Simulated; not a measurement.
# ZrTiN2 under changes of volume

One of the cells (11.124 Å³/atom); the others are scaled copies at fixed shape and fractional positions:

```xyz
4
Lattice="3.1587 0.0000 0.0000 0.0000 3.1587 0.0000 0.0000 0.0000 4.4597" Properties=species:S:1:pos:R:3 pbc="T T T"
Zr    0.0000    0.0000    0.0000
Ti    1.5794    1.5794    2.2298
N     1.5794    1.5794    0.0000
N     0.0000    0.0000    2.2298
```

The cell comes from a database or a generator and needn't be the stable form of this composition.

| Property | Result |
| --- | --- |
| Program | unnamed code |
| Functional | r2SCAN |
| Potentials or basis | all-electron LAPW, scalar-relativistic |
| Cutoff | 286 eV (chosen from the basis error) |
| Basis error allowed | 0.002 eV/atom |
| k mesh | 8 × 8 × 6 |
| Occupations | fermi-dirac, width 0.05 eV |
| Spin | no spin polarisation |

```csv
volume (Å³/atom),energy over the lowest point (meV/atom),pressure (GPa)
10.457,?,?
10.679,4.78,6.5
10.902,0.00,0.6
11.124,2.97,-4.7
11.347,12.90,-9.4
11.569,29.04,-13.7
11.792,50.83,-17.5
```

Question: What does the run at 10.457 Å³/atom give?

Answer: Energy over the lowest point 18.17 meV/atom; pressure 13.0 GPa.

Worked out: A Birch-Murnaghan fit of order 3 (a polynomial in V^(-2/3)) to the other rows has its minimum at 10.92 Å³/atom with B0 = V·E''(V) = 271 GPa and B' = 4.3 at fixed shape and positions, which overstates the stiffness. It gives 18.16 meV/atom at 10.457 Å³/atom, against the run's 18.17, and -dE/dV = 13.0 GPa, against 13.0.

Energies are extrapolated to zero smearing.

The runs don't all hold the same shells in valence.

Time and hardware: 7 timed runs behind this (r2SCAN single point; inputs of 4 atoms) needed 20 to 22 s of wall time each (median 20 s), on 2 threads of Arm Neoverse V2. Launch command: `dft run input.yaml --threads 2 --pin off --max-ram 8192MiB --backend cpu --events-out ev --progress --plain --runs-dir out`. The hosts were shared with other jobs. The program was a development build.
